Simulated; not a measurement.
**YH3O3: do the settings matter for the field gradients?**

This input was run with an electronic-structure code:

```yaml
crystal:
  lattice:
    - [6.2610021421, 0.0, 0.0]
    - [-3.130501071, 5.4221869082, 0.0]
    - [0.0, 0.0, 3.544]
  atoms:
    - { symbol: "Y", position: [0.3333333333, 0.6666666667, 0.25] }
    - { symbol: "Y", position: [0.6666666667, 0.3333333333, 0.75] }
    - { symbol: H, position: [0.2753696155, 0.1351330996, 0.25] }
    - { symbol: H, position: [0.1402365159, 0.2753696155, 0.75] }
    - { symbol: H, position: [0.8648669004, 0.1402365159, 0.25] }
    - { symbol: H, position: [0.7246303845, 0.8648669004, 0.75] }
    - { symbol: H, position: [0.8597634841, 0.7246303845, 0.25] }
    - { symbol: H, position: [0.1351330996, 0.8597634841, 0.75] }
    - { symbol: O, position: [0.3947375594, 0.3102946984, 0.25] }
    - { symbol: O, position: [0.084442861, 0.3947375594, 0.75] }
    - { symbol: O, position: [0.6897053016, 0.084442861, 0.25] }
    - { symbol: O, position: [0.6052624406, 0.6897053016, 0.75] }
    - { symbol: O, position: [0.915557139, 0.6052624406, 0.25] }
    - { symbol: O, position: [0.3102946984, 0.915557139, 0.75] }
kpoints:
  mp_grid: { grid: [5, 5, 7] }
scf:
  occupations: { method: fermi_dirac, width: 0.02 }
  n_extra_bands: 16
hamiltonian:
  xc: pbe
  pseudopotentials: { kind: paw }
  dispersion: d4
output:
  forces: true
  stress: true
  populations: true
  efg:
    quadrupole_moments_barn: { H: 0.00285783, O: -0.02558 }
    contact_densities: true
total_charge: 1
```

```sh
dft run input.yaml --threads 1 --pin off --max-ram 2560MiB --backend cpu --events-out ev --progress --plain --runs-dir out
```

It converged. Of its output the block on the nuclei alone is shown, without the SCF iterations, energies, forces and stress (one atom of each set):

```
--- PAW observables at the nuclei: V_zz in 10²¹ V/m², potentials from the cell's mean, atoms counted from 1 ---
  atom   1  Y  V_zz =    -2.362821   η = 0.0000   by run symmetry: allowed
            electrostatic potential = -5713.137142 V   contact ρ = 443888.022197 e/Å³
  atom   3  H  V_zz =    +4.293865   η = 0.0005   by run symmetry: allowed   C_q = +0.2967 MHz
            electrostatic potential = -40.185400 V   contact ρ = 3.048822 e/Å³
  atom   9  O  V_zz =    +9.525876   η = 0.3962   by run symmetry: allowed   C_q = -5.8920 MHz
            electrostatic potential = -622.006154 V   contact ρ = 2156.666364 e/Å³
```

**Question.** Can these gradients be trusted, and how do they compare with a run on standard settings?

**Answer.** Only as results of these settings. Against the standard input the change is `scf.n_extra_bands`: not typed → 16; `hamiltonian.dispersion`: not typed → d4; `total_charge`: not typed → 1. A site carries the number of its first atom; V_zz in 10²¹ V/m².

```csv
site,V_zz standard,η standard,V_zz here,η here
Y,-4.25,0.00,-2.36,0.00
H,4.32,0.02,4.29,0.00
O,12.18,0.05,9.53,0.40
```

The largest change of V_zz is on O, from 12.18 to 9.53. In per cent, |V_zz| changes by -44 on Y, -1 on H, -22 on O (all sites that start above 2). Where |V_zz| stays above 0.1, η moves most on O, from 0.05 to 0.40. The dispersion term itself leaves the density as it is. The changed cell holds a charge of +1 on a uniform background, so it isn't the neutral crystal. It has an odd number of electrons and no spin polarisation, so the extra carrier is shared by both spins and spread out, where a real one carries spin and can localise. The gap no longer holds the Fermi energy in the changed run, so its gradients also hang on the k-mesh and the smearing.

On the reference run: Without spin–orbit coupling (the program notes it for Y) the gradients can shift by some per cent, and by up to a factor of two, as the program warns. The entry's hydrogen positions were far off; the other atoms hardly move on relaxation.

Of two timed runs behind this (inputs of 14 atoms), the shorter needed 8.1 s of wall time and the longer 24 s, on one thread of Intel Xeon Platinum 8488C (Sapphire Rapids). The hosts were shared, and the program was a development build.
